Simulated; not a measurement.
Structure: an 8-atom cell of LuBi2O4Br started from a crystallographic database, at its r2SCAN+rVV10 minimum. The symmetry is P4/mmm (No. 123, tetragonal); conventional cell a = 3.836 Å, c = 9.123 Å, 16.78 Å³ an atom. Lu has 8 O at 2.34 Å; Bi has 4 O at 2.22 Å and 4 Br at 3.43 Å; Br has 8 Bi at 3.43 Å; O has 2 Bi at 2.22 Å and 2 Lu at 2.34 Å.

```cif
data_structure
_symmetry_space_group_name_H-M 'P4/mmm'
_symmetry_Int_Tables_number 123
_cell_length_a 3.8357
_cell_length_b 3.8357
_cell_length_c 9.1227
_cell_angle_alpha 90.000
_cell_angle_beta 90.000
_cell_angle_gamma 90.000
_cell_volume 134.22
loop_
_atom_site_label
_atom_site_type_symbol
_atom_site_symmetry_multiplicity
_atom_site_Wyckoff_symbol
_atom_site_fract_x
_atom_site_fract_y
_atom_site_fract_z
_atom_site_occupancy
Lu1 Lu 1 a 0.00000 0.00000 0.00000 1
Bi1 Bi 2 h 0.50000 0.50000 0.73087 1
Br1 Br 1 b 0.00000 0.00000 0.50000 1
O1 O 4 i 0.50000 0.00000 0.85337 1
```

The questions ask for values computed with a plane-wave code on this geometry. No magnetic order and no zero-point or thermal motion.

Given (6×6×4 mesh): The r2SCAN gap is indirect, 1.85 eV (R to Γ), below the direct gap of 2.15 eV at Γ.

Question: What does PBE+SOC give for the gap (6×6×4 mesh)?

Answer: PBE+SOC gives an indirect gap of 1.22 eV, from R to Γ; the least direct gap is 1.53 eV at Γ. Spin-orbit coupling itself accounts for -0.19 eV. The gap differs by -0.63 eV from r2SCAN's.

Question: How does the gap change from r2SCAN to HSE06 (4×4×2)?

Answer: With HSE06 the valence top lies at R and the conduction bottom at Γ, 2.33 eV higher; the smallest vertical gap, at Γ, is 2.79 eV. The gap differs by +0.48 eV from r2SCAN's.

Question: Estimate the gap with PBE0 on 4×4×2.

Answer: The PBE0 gap is indirect, 3.00 eV (R to Γ), below the direct gap of 3.47 eV at Γ. The gap differs by +1.15 eV from r2SCAN's.

Question: How strongly does the crystal screen a field with clamped ions (r2SCAN)?

Answer: ε∞: 5.67 along x and y, 5.01 along z. Born charges, averaged over directions: Lu +4.16, Bi +4.31, Br -1.86, O -2.73 e.

Only the levels marked +SOC include spin-orbit coupling.

The meshes of the hybrids are coarse, so their gaps aren't converged to the digits shown.

Run times: 8 timed runs behind this (inputs of 8 atoms) took 10 s to 2.7 min of wall time each (median 47 s), on 2 threads of AMD EPYC 7R13 (Zen 3), plus one NVIDIA H100 GPU for 3 of the runs. For example: PBE band structure, 10 s on 2 threads; r2SCAN single point, 12 s on 2 threads; HSE06 single point, 70 s on one NVIDIA H100 GPU, with 2 threads; r2SCAN+rVV10 relaxation, 71 s on 2 threads; PBE0 single point, 74 s on one NVIDIA H100 GPU, with 2 threads. Launch command of the longest: `dft run input.yaml --threads 2 --pin off --max-ram 20275MiB --backend cpu --events-out ev --progress --plain --runs-dir out`. Each time covers all that its run computed. The hosts were shared, so the times are rough. The program was a development build.
